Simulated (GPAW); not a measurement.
# Zn2SeS (P-4m2) in GPAW: equation of state with LDA

Aim: the equation of state of Zn2SeS with LDA.

All numbers are computed with GPAW 26.7.0; they aren't measurements. Logs are shortened: lines on timing, memory, paths and dates and some standing lists are left out, and cuts for length are marked. The log counts tension as positive stress, the text compression.

**1. The structure**

The structure is tetragonal, space group P-4m2 (No. 115). Conventional cell: a = 3.909 Å, b = 3.909 Å, c = 5.522 Å, α = 90.00°, β = 90.00°, γ = 90.00°. Se (site symmetry -4m2) has 4 Zn at 2.44 Å as nearest neighbours. Around Zn (site symmetry 2mm) lie 2 S at 2.35 Å and 2 Se at 2.44 Å. S (site symmetry -4m2) has 4 Zn at 2.35 Å as nearest neighbours.

The cell comes from a database or a generator and needn't be the stable form of this composition.

**2. Equation of state, LDA**

Contents of run.py:

```python
from ase import Atoms
from ase.eos import EquationOfState
from ase.io import Trajectory
from ase.units import GPa
from gpaw import GPAW, PW

atoms = Atoms(['Se', 'Zn', 'Zn', 'S'],
              cell=[[3.90928706, 0.0, 0.0],
                    [0.0, 3.90928706, 0.0],
                    [0.0, 0.0, 5.52211514]],
              scaled_positions=[[0.0, 0.0, 0.5],
                                [0.0, 0.5, 0.23693637],
                                [0.5, 0.0, 0.76306363],
                                [0.5, 0.5, 0.0]],
              pbc=True)

traj = Trajectory('eos.traj', 'w')
volumes, energies = [], []
for x in [0.94, 0.96, 0.98, 1.0, 1.02, 1.04, 1.06]:
    a = atoms.copy()
    a.set_cell(atoms.cell * x**(1 / 3), scale_atoms=True)
    calc = GPAW(mode=PW(600),
                xc='LDA',
                kpts={'size': (6, 6, 4), 'gamma': True},
                occupations={'name': 'fermi-dirac', 'width': 0.05},
                nbands=31,
                convergence={'density': 1e-05, 'energy': 1e-05},
                maxiter=150,
                txt=f'eos-{x:.2f}.txt')
    a.calc = calc
    energies.append(a.get_potential_energy(force_consistent=True))
    volumes.append(a.get_volume())
    p = -a.get_stress()[:3].mean() / GPa
    calc.write(f'eos-{x:.2f}.gpw')
    traj.write(a)
    print(f'{x:.2f} {volumes[-1]:10.4f} A^3 {energies[-1]:14.6f} eV {p:9.3f} GPa', flush=True)

v0, e0, B = EquationOfState(volumes, energies, eos='birchmurnaghan').fit()
print(f'V0 = {v0:.4f} A^3, E0 = {e0:.6f} eV, B0 = {B / GPa:.2f} GPa')
```

Potentials or basis: the program's PAW data sets (release 1.2.1) made for this functional, pw.

Started as:

```console
$ OMP_NUM_THREADS=1 python run.py
```

The program printed:

```text
__  _  _
 | _ |_)|_||  |
 |__||  | ||/\| - 26.7.0

Input parameters:
  mode=PW(ecut=600.0),
  convergence={'density': 1e-05, 'energy': 1e-05},
  kpts=MonkhorstPack(size=(6, 6, 4), gamma=True),
  maxiter=150,
  nbands=31,
  occupations=Occupations(name='fermi-dirac', width=0.05),
  xc=XC(name='LDA')

Diagonalizing LCAO Hamiltonian
Converting LCAO to pw mode
   .--------.
  /|        |
 * |        |
 | |        |
 | | Zn     |
 | |        |
 Sen        |
 | .--------.
 |/    S   /
 *--------*

Atoms  # Å, Bohr magnetons
|   | symbol |        x |        y |        z |    initial magnetic moments |
|---|--------|----------|----------|----------|-----------------------------|
| 0 |     Se | 0.000000 | 0.000000 | 2.704694 | ( 0.0000,  0.0000,  0.0000) |
| 1 |     Zn | 0.000000 | 1.914742 | 1.281681 | ( 0.0000,  0.0000,  0.0000) |
| 2 |     Zn | 1.914742 | 0.000000 | 4.127707 | ( 0.0000,  0.0000,  0.0000) |
| 3 |      S | 1.914742 | 1.914742 | 0.000000 | ( 0.0000,  0.0000,  0.0000) |

Unit cell  # Å
| periodic |        x |        y |        z |  lengths |    angles |
|----------|----------|----------|----------|----------|-----------|
|      yes | 3.829483 | 0.000000 | 0.000000 | 3.829483 | 90.000000 |
|      yes | 0.000000 | 3.829483 | 0.000000 | 3.829483 | 90.000000 |
|      yes | 0.000000 | 0.000000 | 5.409387 | 5.409387 | 90.000000 |

Number of symmetries: 8
Symmetry operations  # r_c * U_cc + t_c -> r_c
|   | kind |            matrix            |
|---|------|------------------------------|
| 0 |  E   |  1, 0, 0,  0, 1, 0,  0, 0, 1 |
| 1 |  σ   |  1, 0, 0,  0,-1, 0,  0, 0, 1 |
| 2 |  C2  |  0, 1, 0,  1, 0, 0,  0, 0,-1 |
| 3 |  S4  |  0, 1, 0, -1, 0, 0,  0, 0,-1 |
| 4 |  S4  |  0,-1, 0,  1, 0, 0,  0, 0,-1 |
| 5 |  C2  |  0,-1, 0, -1, 0, 0,  0, 0,-1 |
| 6 |  σ   | -1, 0, 0,  0, 1, 0,  0, 0, 1 |
| 7 |  C2  | -1, 0, 0,  0,-1, 0,  0, 0, 1 |

BZ-sampling:
  Number of BZ points: 144
  Number of IBZ points: 30

  Monkhorst-Pack size: [6, 6, 4]
  Monkhorst-Pack shift: [0.08333333333333333, 0.08333333333333333, 0.125]

K-points  # in reciprocal-cell coordinates
|     |                                coordinates |     weight |
|-----|--------------------------------------------|------------|
|   0 | (  0.00000000,   0.00000000,   0.00000000) | 0.00694444 |
|   1 | (  0.00000000,   0.00000000,   0.25000000) | 0.01388889 |
|   2 | (  0.00000000,   0.00000000,   0.50000000) | 0.00694444 |
|   3 | (  0.16666667,   0.00000000,   0.00000000) | 0.02777778 |
|   4 | (  0.16666667,   0.00000000,   0.25000000) | 0.05555556 |
|   5 | (  0.16666667,   0.00000000,   0.50000000) | 0.02777778 |
|   6 | (  0.16666667,   0.16666667,   0.00000000) | 0.02777778 |
|   7 | (  0.16666667,   0.16666667,   0.25000000) | 0.05555556 |
|   8 | (  0.16666667,   0.16666667,   0.50000000) | 0.02777778 |
|   9 | (  0.33333333,   0.00000000,   0.00000000) | 0.02777778 |
| ... |                                            |            |
|  29 | (  0.50000000,   0.50000000,   0.50000000) | 0.00694444 |

Plane wave coefficients: 2692
Cutoff: 600.0 eV

Spin-components: 1 (collinear spins)
Bands:           31
Projectors:      22
Spin-degeneracy: 2
Datatype:        complex128

Parallelization:
  kpt:    1
  domain: 1
  band:   1

Density:
  Valence electrons: 36.0
  Components: 1
  Grid points: [24 24 32]
  Charge: 0.0  # |e|

Potential:
  Grid points: [24 24 32]

species:
  Se:
    name:    Selenium
    Z:       34.0
    valence: 6
    core:    28
    charge:  0.0  # [|e|]
    compensation charges:
      type: gauss
      rc: 0.27  # [Å]
      lmax: 2
    cutoffs:
      filter: 1.77  # [Å]
      core: 2.67  # [Å]
    projectors
    | kind |    occ | energy [eV] | rcut [Å] |
    |------|--------|-------------|----------|
    |   4s |  2.000 |     -17.472 |    0.847 |
    |   4p |  4.000 |      -6.656 |    1.005 |
    |    s |        |       9.739 |    0.847 |
    |    p |        |      20.555 |    1.005 |
    |    d |        |       0.000 |    0.847 |

    Using partial waves for Se as LCAO basis

  Zn:
    name:    Zinc
    Z:       30.0
    valence: 12
    core:    18
    charge:  0.0  # [|e|]
    compensation charges:
      type: gauss
      rc: 0.37  # [Å]
      lmax: 2
    cutoffs:
      filter: 2.14  # [Å]
      core: 2.28  # [Å]
    projectors
    | kind |    occ | energy [eV] | rcut [Å] |
    |------|--------|-------------|----------|
    |   4s |  2.000 |      -6.218 |    1.286 |
    |   4p |  0.000 |      -1.230 |    1.270 |
    |   3d | 10.000 |     -10.426 |    1.180 |
    |    s |        |      20.994 |    1.286 |
    |    p |        |      25.981 |    1.270 |
    |    d |        |      16.786 |    1.180 |

    Using partial waves for Zn as LCAO basis

  S:
    name:    Sulfur
    Z:       16.0
    valence: 6
    core:    10
    charge:  0.0  # [|e|]
    compensation charges:
      type: gauss
      rc: 0.24  # [Å]
      lmax: 2
    cutoffs:
      filter: 1.77  # [Å]
      core: 1.66  # [Å]
    projectors
    | kind |    occ | energy [eV] | rcut [Å] |
    |------|--------|-------------|----------|
    |   3s |  2.000 |     -17.278 |    0.974 |
    |   3p |  4.000 |      -7.106 |    0.979 |
    |    s |        |       9.933 |    0.974 |
    |    p |        |      20.105 |    0.979 |
    |    d |        |       0.000 |    0.900 |

    Using partial waves for S as LCAO basis

Reference energy: -174417.560991  # eV

eigensolver:
  PPCG
  Converge bands: occupied
  niter=2

density mixing:
  MSR1-Mixer
  Pratt-step length: 0.05
  Maximum mixing coefficient: 0.75
  Old densities: 10
  SVD Regularization: 0.005
  Good broyden scale: 1.0
  Trust region scale: 1.0
  Backstep threshold: 4.0
  History deletion threshold: 6.0
  Fourier metric: weight=20.0, sigma=0.015

occupation numbers:
  Fermi-Dirac:
    width: 0.0500  # eV

poisson solver:
  ecut: 4800.0  # eV

xc functional:
  name: None

convergence criteria:
- Maximum integral of absolute [dens]ity change: 1e-05 electrons / valence electron
- Maximum [total energy] change in last 3 cyles: 1e-05 eV / valence electron
- Maximum integral of absolute [eigenst]ate change: 4e-08 eV^2 / valence electron
maximum number of iterations: 150

SCF iterations
|iter     | |      energy | eigst |  dens |
|---------|-|-------------|-------|-------|
|iter:   1| |  -16.368439 | +0.17 |       |
|iter:   2| |  -16.231887 | -1.65 | -1.23 |
|iter:   3| |  -15.754348 | -1.50 | -1.28 |
|iter:   4| |  -15.746163 | -2.69 | -1.83 |
|iter:   5| |  -15.746346 | -3.67 | -2.31 |
|iter:   6| |  -15.746297c| -5.03 | -3.13 |
|iter:   7| |  -15.746317c| -6.25 | -3.62 |
|iter:   8| |  -15.746320c| -6.64 | -4.08 |
|iter:   9| |  -15.746320c| -8.40c| -5.14c|

Converged in 9 steps
Energy contributions relative to reference atoms: (reference = -174417.560991)

Energy contributions:
  Kinetic:          26.228855
  Coulomb:         -21.697057
  Zero:             -0.005091
  External:          0.000000
  Xc:              -20.273028
  Entropy:          -0.000000
  Spinorbit:         0.000000
  ----------------------------
  Free energy:     -15.746320
  Extrapolated:    -15.746320

dipole moment: (-21.454519, -21.454519, -17.285537)  # |e|*Ang

Fermi level: 5.172
Eigenvalues  # (at kpt = [0.000, 0.000, 0.000])
| band index |      eig [eV] | occ [0-2] |
|------------|---------------|-----------|
|          0 |        -9.403 |     2.000 |
|        ... |               |           |
|         10 |        -1.982 |     2.000 |
|         11 |        -1.821 |     2.000 |
|         12 |        -0.742 |     2.000 |
|         13 |         1.759 |     2.000 |
|         14 |         1.759 |     2.000 |
|         15 |         4.269 |     2.000 |
[... 8 lines left out ...]
|         24 |        15.099 |     0.000 |
|         25 |        15.402 |     0.000 |
|        ... |               |           |
|         30 |        18.088 |     0.000 |

Gap: 1.628 eV
Transition (v -> c):
  (s=0, k=0, n=17, [0.00, 0.00, 0.00]) -> (s=0, k=0, n=18, [0.00, 0.00, 0.00])
No difference between direct/indirect transitions

Stress tensor  # eV/Ang^3
|         x |         y |         z |
|-----------|-----------|-----------|
| -0.002810 |  0.000000 | -0.000000 |
|  0.000000 | -0.002810 |  0.000000 |
| -0.000000 |  0.000000 | -0.002856 |

# Writing to eos-0.94.gpw (mode='')
```

Wall time 4.7 min (1 thread of Arm Neoverse V2, shared host); peak memory 0.42 GiB.

Results:

| Item | Value |
| --- | --- |
| Equilibrium volume | 19.95 Å³/atom |
| Bulk modulus at fixed shape and positions | 79 GPa |
| Pressure derivative of the bulk modulus | 4.5 |

Energy against volume, from the lowest point:
| volume (Å³/atom) | energy (meV/atom) |
| --- | --- |
| 19.832 | 0.00 |
| 20.254 | 0.89 |
| 20.676 | 5.86 |
| 21.098 | 14.43 |
| 21.520 | 26.23 |
| 21.942 | 40.88 |
| 22.364 | 58.08 |

Caveat: the cell was scaled at fixed shape and fractional positions, which overstates the stiffness of a crystal with free parameters, most of all of layers and chains.
